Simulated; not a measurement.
# C: equation of state, part 2 of 2

How stiff is C, and at what volume does the pressure vanish? The cell is scaled evenly, atoms carried along, and solved with LAPW, PAW and all-electron datasets made for the crystal.

DFT PBE; a database cell (COD). «Crystal datasets» are all-electron PAW datasets made for this crystal. Earlier steps stand in the parts before.

### 9 Volume × 1.06, LAPW

Contents of input.yaml:

```yaml
crystal:
  lattice:
    - [0.0, 1.8183775075, 1.8183775075]
    - [1.8183775075, 0.0, 1.8183775075]
    - [1.8183775075, 1.8183775075, 0.0]
  atoms:
    - { symbol: C, position: [0.5, 0.5, 0.5] }
    - { symbol: C, position: [0.75, 0.75, 0.75] }
kpoints:
  mp_grid: { grid: [16, 16, 16] }
scf:
  occupations: { method: fermi_dirac, width: 0.03 }
hamiltonian:
  xc: pbe
  pseudopotentials: { kind: all_electron, lapw: { basis_error: 0.00025 } }
output:
  forces: true
  stress: true
  eigenvalues: true
```

Log, shortened:

```text
LAPW: plane waves up to 11.593 Å⁻¹, error target 2.5e-4 eV per atom; small_component_spin mean_spin; C in spheres of 0.787 Å, 6 of its electrons in bands, Dirac shells []
[...]
Pseudopotentials: kind: all_electron
Pseudopotential: C, LAPW, valence charge 6, Koelling and Harmon's equation, gaussian nucleus
Functional definition: PBE
[...]
Crystal: 2 atoms, lattice volume = 12.025 Å³
Basis set: ecut = 512.0799281786514 eV, 331 PW (Γ), exchange–correlation at level 2
Bands: 10, of which v1, the nominal top of the filled ones, is band 6 counted from 1 (5 counted from 0)
Symmetry: 48 space group operations
Space group: Fd-3m (ITA 227), of the structure as read, at distance tolerance 2.3e-5 Å
k-points: 145 of 4096
[...]
SCF iter   1: F=—  HF=-2073.931434 eV  |F-HF|=—  |Δ(HF+E_count)|=         —  Δρ=1.22e-1  dr2=1.29e0  ethr=1.08e-2  ⟨swp⟩=2.0  Hψ=10718  notcnv=0
[...]
the basis was enlarged: its passes take 126.0 KiB over the memory plan, 1 of 1 planned eigensolver slots
SCF iter   5: F=-2073.424366 eV  HF=-2073.424366 eV  |F-HF|=6.62e-8  |Δ(HF+E_count)|=   6.61e-6  Δρ=2.99e-5  dr2=2.96e-8  ethr=2.14e-8  ⟨swp⟩=3.0  Hψ=3767  notcnv=0
[...]
SCF converged after 5 iterations
Free energy (F): -2073.424366 eV
[...]
E sigma→0 (E₀):  -2073.424366 eV
Fermi energy:    14.577544 eV
[...]
--- Forces (eV/Å), atoms counted from 1 ---
  atom   1  C      0.00000000     0.00000000    -0.00000000
  atom   2  C      0.00000000     0.00000000     0.00000000
[...]
--- Stress (GPa, compression-positive) ---
      -21.282823      -0.000000       0.000000
       -0.000000     -21.282823       0.000000
        0.000000       0.000000     -21.282823
  P = ⅓ Tr σ = -21.2828 GPa (-212.828 kbar)
--- Band table (eV; the first three rows and the last of 145) ---
  k-point 0: bands = ["-253.3655", "-253.3566", "-8.1202", "12.5825", "12.5825", "12.5825", "18.0214", "18.0214", "18.0214", "24.6100"]
[...]
```

It took 8.6 s on 1 thread, shared host.

Result: pressure -21.28 GPa; gap on the k mesh 4.01 eV.

### 10 Volume × 1.06, PAW

Edit input.yaml of step 9 so:

```diff
@@ -14,3 +14,3 @@
   xc: pbe
-  pseudopotentials: { kind: all_electron, lapw: { basis_error: 0.00025 } }
+  pseudopotentials: { kind: paw }
 output:
@@ -19 +19,2 @@
   eigenvalues: true
+  efg: { contact_densities: true }
```

Log, shortened:

```text
[...]
[... 3 set-up lines as earlier in the session ...]
[...]
Crystal: 2 atoms, lattice volume = 12.025 Å³
Basis set: ecut = 420 eV, 259 PW (Γ), exchange–correlation on 36×36×36 points (8 copies of the dense FFT grid, shifted against one another)
Bands: 8, of which v1, the nominal top of the filled ones, is band 4 counted from 1 (3 counted from 0)
[... 2 set-up lines as earlier in the session ...]
k-points: 145 of 4096
[...]
SCF iter   1: F=—  HF=-501.571937 eV  |F-HF|=—  |Δ(HF+E_count)|=         —  Δρ=2.46e-3  dr2=4.16e-4  ethr=1.77e-3  ⟨swp⟩=4.9  Hψ=7480  notcnv=0
[...]
SCF iter   6: F=-501.571874 eV  HF=-501.571874 eV  |F-HF|=2.84e-13  |Δ(HF+E_count)|=  2.33e-10  Δρ=1.48e-7  dr2=1.27e-12  ethr=1.00e-12  ⟨swp⟩=1.0  Hψ=3452  notcnv=0
[...]
E sigma→0 (E₀):  -501.571874 eV
Fermi energy:    14.281007 eV
[...]
--- Forces (eV/Å), atoms counted from 1 ---
  atom   1  C     -0.00000000     0.00000000     0.00000000
  atom   2  C      0.00000000     0.00000000     0.00000000
[...]
--- Stress (GPa, compression-positive) ---
      -21.225653       0.000000       0.000000
        0.000000     -21.225653       0.000000
        0.000000       0.000000     -21.225653
  P = ⅓ Tr σ = -21.2257 GPa (-212.257 kbar)
--- PAW observables at the nuclei: V_zz in 10²¹ V/m², potentials from the cell's mean, atoms counted from 1 ---
  atom   1  C  V_zz =    +0.000000   η = 0.0000   by run symmetry: forbidden
            electrostatic potential = -417.938847 V   contact ρ = 866.377269 e/Å³
  atom   2  C  V_zz =    +0.000000   η = 0.0000   by run symmetry: forbidden
            electrostatic potential = -417.938847 V   contact ρ = 866.377269 e/Å³
--- Band table (eV; the first three rows and the last of 145) ---
  k-point 0: bands = ["-8.4228", "12.2841", "12.2841", "12.2841", "17.7216", "17.7216", "17.7216", "24.2629"]
[...]
```

Wall time 1.2 s (1 thread, shared host).

This run gives: pressure -21.23 GPa; gap on the k mesh 4.02 eV.

### 11 Volume × 1.06, crystal datasets

Edit input.yaml of step 10 so:

```diff
@@ -14,3 +14,3 @@
   xc: pbe
-  pseudopotentials: { kind: paw }
+  pseudopotentials: { kind: all_electron, datasets: crystal }
 output:
```

Log, shortened:

```text
[...]
[... 1 set-up line as earlier in the session ...]
Pseudopotential: C, paw, valence charge 4, recommended cutoff 520 eV (normal), Koelling and Harmon's equation, gaussian nucleus
[... 1 set-up line as earlier in the session ...]
[...]
Crystal: 2 atoms, lattice volume = 12.025 Å³
Basis set: ecut = 520 eV, 331 PW (Γ), exchange–correlation on 40×40×40 points (8 copies of the dense FFT grid, shifted against one another)
Bands: 8, of which v1, the nominal top of the filled ones, is band 4 counted from 1 (3 counted from 0)
[... 2 set-up lines as earlier in the session ...]
k-points: 145 of 4096
[...]
SCF iter   1: F=—  HF=-2073.750004 eV  |F-HF|=—  |Δ(HF+E_count)|=         —  Δρ=1.33e-1  dr2=1.46e0  ethr=1.78e-2  ⟨swp⟩=2.0  Hψ=6950  notcnv=0
[...]
  The terms above E_closure are by the made datasets' own strengths, without shells solved beside the bands.
--- Forces (eV/Å), atoms counted from 1 ---
  atom   1  C     -0.00000000     0.00000000     0.00000000
  atom   2  C     -0.00000000     0.00000000     0.00000000
[...]
--- Stress (GPa, compression-positive) ---
      -21.283147       0.000000      -0.000000
        0.000000     -21.283147       0.000000
       -0.000000       0.000000     -21.283147
  P = ⅓ Tr σ = -21.2831 GPa (-212.831 kbar)
--- PAW observables at the nuclei: V_zz in 10²¹ V/m², potentials from the cell's mean, atoms counted from 1 ---
  atom   1  C  V_zz =    -0.000000   η = 0.0000   by run symmetry: forbidden
            electrostatic potential = -417.996157 V   contact ρ = 866.520381 e/Å³
  atom   2  C  V_zz =    -0.000000   η = 0.0000   by run symmetry: forbidden
            electrostatic potential = -417.996157 V   contact ρ = 866.520381 e/Å³
--- Band table (eV; the first three rows and the last of 145) ---
  k-point 0: bands = ["-8.1201", "12.5826", "12.5826", "12.5826", "18.0214", "18.0214"]
[...]
```

It took 4.3 s on 1 thread, shared host.

Result: pressure -21.28 GPa; gap on the k mesh 4.01 eV.

### 12 Fits

The rows at scale 1 come from earlier runs of the unscaled cell with the same settings.

```
          method  volume (Å³/atom)  F above the lowest (meV/atom)  pressure (GPa)  gap on the k mesh (eV)
            LAPW             5.335                           34.0           31.93                    4.28
            LAPW             5.502                            9.2           15.91                    4.21
            LAPW             5.672                            0.0            1.73                    4.14
            LAPW             5.842                            4.9          -10.58                    4.08
            LAPW             6.012                           21.9          -21.28                    4.01
             PAW             5.335                           34.0           31.91                    4.28
             PAW             5.502                            9.2           15.91                    4.21
             PAW             5.672                            0.0            1.75                    4.14
             PAW             5.842                            4.8          -10.54                    4.08
             PAW             6.012                           21.8          -21.23                    4.02
crystal datasets             5.335                              –           31.93                    4.28
crystal datasets             5.672                              –            1.73                    4.14
crystal datasets             6.012                              –          -21.28                    4.01
```

### 13 Summary of results

This closing draws on all 2 parts.

```
                      quantity          value
     equilibrium volume (LAPW)  5.695 Å³/atom
           bulk modulus (LAPW)        433 GPa
its pressure derivative (LAPW)            3.7
      equilibrium volume (PAW)  5.695 Å³/atom
            bulk modulus (PAW)        433 GPa
 its pressure derivative (PAW)            3.7
```

What this shows: By LAPW, the pressure vanishes at 5.69 Å³/atom (+0.4 % from the starting cell) and the bulk modulus there is 433 GPa (Birch-Murnaghan, third order). A measured bulk modulus of C is 442 GPa (quoted in “Equation of state of cubic boron nitride at high pressures and temperatures”, 2007, arxiv:cond-mat/0702656); the calculated 433 GPa misses it by -1.9 %. 3 values of this kind are on record (442 to 444.8 GPa); this one was drawn at random among those near their median, those with a stated uncertainty first. The calculation is for a static lattice at 0 K; heat and zero-point motion mostly soften a crystal. PAW's volume lies less than 0.01 % and its modulus -0.2 % from LAPW's. The gap goes from 4.28 eV at the smallest volume to 4.01 eV at the largest. No thermal or zero-point expansion is included.

The gaps are Kohn-Sham values of a semilocal functional, not quasiparticle or optical gaps. Such gaps usually fall short of the measured ones.
